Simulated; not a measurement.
Input of a run:

Contents of input.yaml:

```yaml
crystal:
  lattice: { a: 6.13, b: 6.13, c: 6.13, alpha: 90.0, beta: 90.0, gamma: 90.0 }
  space_group: 225
  setting: { hermann_mauguin: Fm-3m }
  reduce_to_primitive: true
  atoms:
    - { symbol: Sb, position: [0.5, 0.0, 0.0] }
    - { symbol: Sn, position: [0.0, 0.0, 0.0] }
kpoints:
  mp_grid: { grid: [6, 6, 6] }
scf:
  occupations: { method: fermi_dirac, width: 0.01 }
hamiltonian:
  xc: lda
  pseudopotentials: { kind: all_electron, lapw: { basis_error: 0.0005 } }
magnetization:
  noncollinear: true
  spin_orbit: true
output:
  forces: true
  stress: true
  eigenvalues: true
```

Potentials or basis: all-electron LAPW, relativistic spinors.

Run with:

```sh
$ dft run input.yaml --threads 1 --pin off --max-ram 2560MiB --backend cpu --events-out ev --progress --plain --runs-dir out
```

Problem. What does it give for the pressure?

Solution. -2.5 GPa.

Problem. What does it give for the band gap on the k mesh?

Solution. None (metal or under the smearing width).

Time and hardware: the LDA single point with spin-orbit coupling behind this (2 atoms in its input) took 45 s (wall time) on one thread of Arm Neoverse V1, with a peak memory of 0.44 GiB. The host was shared, so the time is rough. The program was a development build.
